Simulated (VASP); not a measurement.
# RbCl: band structure

RbCl, Fm-3m (no. 225), 2 atoms in the cell. R2SCAN; PAW potentials Rb_sv, Cl (PBE set).

What the run is for: bands; k points a path segment: 32; Route: KPOINTS_OPT.

## Input

INCAR:
```
SYSTEM = RbCl
ALGO = Normal
EDIFF = 1E-7
EFERMI = MIDGAP
ENCUT = 520
GGA_COMPAT = .FALSE.
ISMEAR = 0
LASPH = .TRUE.
LCHARG = .FALSE.
LMIXTAU = .TRUE.
LREAL = .FALSE.
LWAVE = .FALSE.
METAGGA = R2SCAN
NBANDS = 30
NELM = 120
PREC = Accurate
SIGMA = 0.03
```

KPOINTS:
```
Automatic mesh
0
Gamma
  7 7 7
  0 0 0
```

KPOINTS_OPT:
```
path GXWKGLUWLK,UX
32
line-mode
reciprocal
 0.0000000000  0.0000000000  0.0000000000  G
 0.5000000000  0.0000000000  0.5000000000  X

 0.5000000000  0.0000000000  0.5000000000  X
 0.5000000000  0.2500000000  0.7500000000  W

 0.5000000000  0.2500000000  0.7500000000  W
 0.3750000000  0.3750000000  0.7500000000  K

 0.3750000000  0.3750000000  0.7500000000  K
 0.0000000000  0.0000000000  0.0000000000  G

 0.0000000000  0.0000000000  0.0000000000  G
 0.5000000000  0.5000000000  0.5000000000  L

 0.5000000000  0.5000000000  0.5000000000  L
 0.6250000000  0.2500000000  0.6250000000  U

 0.6250000000  0.2500000000  0.6250000000  U
 0.5000000000  0.2500000000  0.7500000000  W

 0.5000000000  0.2500000000  0.7500000000  W
 0.5000000000  0.5000000000  0.5000000000  L

 0.5000000000  0.5000000000  0.5000000000  L
 0.3750000000  0.3750000000  0.7500000000  K

 0.6250000000  0.2500000000  0.6250000000  U
 0.5000000000  0.0000000000  0.5000000000  X
```

POSCAR:
```
RbCl
1.0
    0.0000000000      3.2740000000      3.2740000000
    3.2740000000      0.0000000000      3.2740000000
    3.2740000000      3.2740000000      0.0000000000
Rb Cl
1 1
Direct
    0.0000000000      0.0000000000      0.0000000000
    0.5000000000      0.5000000000      0.5000000000
```

Commands:
```
cat potpaw_PBE.64/Rb_sv/POTCAR potpaw_PBE.64/Cl/POTCAR > POTCAR
mpirun -np 1 vasp_std > vasp.out
```

## Result

- Smallest gap over path and mesh (eV): 5.651
- Fermi level (eV): 0.586

Limits: r2SCAN gaps are mostly well below measured ones.

VASP 6.6.1 took 701 s on 1 core (Intel Xeon 6975P-C (Granite Rapids)), a shared host.
